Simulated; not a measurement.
**Infrared modes and screening in VInO4 (P2/c)**

Perturbation theory with PBEsol in a plane-wave code on the PBEsol cell, ground state and force constants on a 4×4×4 mesh. (Simulation; spin polarisation is off.)

The symmetry is P2/c (No. 13, monoclinic); conventional cell a = 4.734 Å, b = 5.632 Å, c = 4.931 Å, β = 92.1°, 10.95 Å³ an atom. Around V lie 6 O at 1.74–2.08 Å; around In lie 6 O at 2.08–2.29 Å; around O lie 2 V at 1.85–2.08 Å and 1 In at 2.08 Å; around O lie 1 V at 1.74 Å and 2 In at 2.15–2.29 Å.

```
V In O
1.0
     4.73368    0.00000    0.02232
     0.00000    5.63226    0.00000
    -0.20234    0.00000    4.92701
V In O
2 2 8
Direct
  0.00000 0.82025 0.25000
  0.00000 0.17975 0.75000
  0.50000 0.29997 0.25000
  0.50000 0.70003 0.75000
  0.20909 0.09574 0.45396
  0.79091 0.09574 0.04604
  0.79091 0.90426 0.54604
  0.20909 0.90426 0.95396
  0.24916 0.62375 0.38764
  0.75084 0.62375 0.11236
  0.75084 0.37625 0.61236
  0.24916 0.37625 0.88764
```

Optical modes without the longitudinal term:
```tsv
ω (cm⁻¹)	degeneracy	IR intensity, summed over the level ((D/Å)²/amu)
88	1	17.44
98	1	0.00
121	1	0.00
136	1	0.00
167	1	12.42
180	1	0.00
196	1	14.40
204	1	0.00
239	1	0.00
269	1	13.84
287	1	0.00
291	1	0.00
291	1	1.43
303	1	27.76
335	1	0.00
354	1	13.33
365	1	5.62
365	1	0.00
409	1	0.00
413	1	0.00
435	1	19.03
470	1	26.18
479	1	0.00
499	1	80.41
508	1	0.00
515	1	38.58
575	1	22.83
644	1	0.00
658	1	99.95
681	1	0.00
702	1	0.00
738	1	13.30
805	1	0.00
```

All optical modes at Γ are real, from 88 to 805 cm⁻¹ without the longitudinal term; this says nothing of other wave vectors. With the long-range field the highest mode reaches 832 cm⁻¹. The program warns that the force constants, and all that is formed from them, aren't settled on this k mesh. Of the real levels 15 are infrared active, the strongest at 658 cm⁻¹.

The clamped-ion dielectric constant comes out as a tensor with principal values 6.27, 7.19, 7.31. With the ions relaxed, ε⁰ is a tensor with principal values 20.0, 25.6, 51.8. Born charges, averaged over directions: V +5.82, In +4.24, O -2.52 to -2.51 e.

For comparison, on the r2SCAN cell the mean ε∞ is 6.14 with r2SCAN (ground state on 4×4×4; least gap 1.98 eV), 6.78 with PBE (ground state on 4×4×4; least gap 1.68 eV).

No spin-orbit coupling is included; it can move band edges with weight on the heavy atoms by tenths of an eV.

Run times: 8 timed runs behind this took 6.8 s to 1.7 min of wall time each (median 45 s), on 4 threads of Intel Xeon 6975P-C (Granite Rapids). Among them: PBE band structure (12 atoms), 6.8 s; r2SCAN single point (12 atoms), 11 s; PBE relaxation (12 atoms), 42 s; PBEsol relaxation (12 atoms), 44 s; r2SCAN relaxation (12 atoms), 62 s; PBEsol phonon run, 98 s. Launch command: `dft run input.yaml --threads 4 --pin off --max-ram 7372MiB --backend cpu --events-out ev --progress --plain --runs-dir out`. This isn't a like-for-like benchmark. The hosts were shared with other jobs. The program was a development build.
